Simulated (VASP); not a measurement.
CaS (Oldhamite):

```
Ca S
1.0
     0.00000    2.84300    2.84300
     2.84300    0.00000    2.84300
     2.84300    2.84300    0.00000
Ca S
1 1
Cartesian
  0.0000 0.0000 0.0000
  2.8430 2.8430 2.8430
```

```yaml
Program: VASP 6.6.1
Task: single point
Functional: PBE
Potentials_or_basis: VASP PAW PBE potentials, release 64 (Ca_sv, S)
Cutoff: 520 eV
k_mesh: 8 × 8 × 8
Occupations: fermi-dirac, width 0.05 eV
Spin: no spin polarisation
```

On this cell: pressure 1.0 GPa; largest force zero by symmetry; band gap on the k mesh 2.35 eV, indirect (least direct gap 3.16 eV).

The same run follows on a disturbed copy (atoms moved at random, drawn with an rms of 0.05 Å):

```xyz
2
Lattice="0.0000 2.8430 2.8430 2.8430 0.0000 2.8430 2.8430 2.8430 0.0000" Properties=species:S:1:pos:R:3 pbc="T T T"
Ca    0.0065   -0.0216   -0.0003
S     2.8451    2.8682    2.8768
```

What changes?

The energy moves by +2.8 meV/atom; pressure 1.0 GPa; largest force 0.190 eV/Å; band gap on the k mesh 2.36 eV, indirect (least direct gap 3.16 eV).

Forces on the atoms (eV/Å):
```
Ca  -0.014  0.154  0.112
S    0.014 -0.154 -0.112
```

Stress tensor (GPa, compression positive):
```
 0.94  0.00  0.00
 0.00  1.11 -0.03
 0.00 -0.03  1.03
```

A k mesh can miss the band edges.

Run times: of two timed runs behind this (PBE single point; inputs of 2 atoms), the shorter took 19 s of wall time and the longer 2.4 min, on one MPI rank of Intel Xeon Platinum 8488C (Sapphire Rapids). Launch command: `mpirun -np 1 vasp_std > vasp.out`. The hosts were shared, so the times are rough.
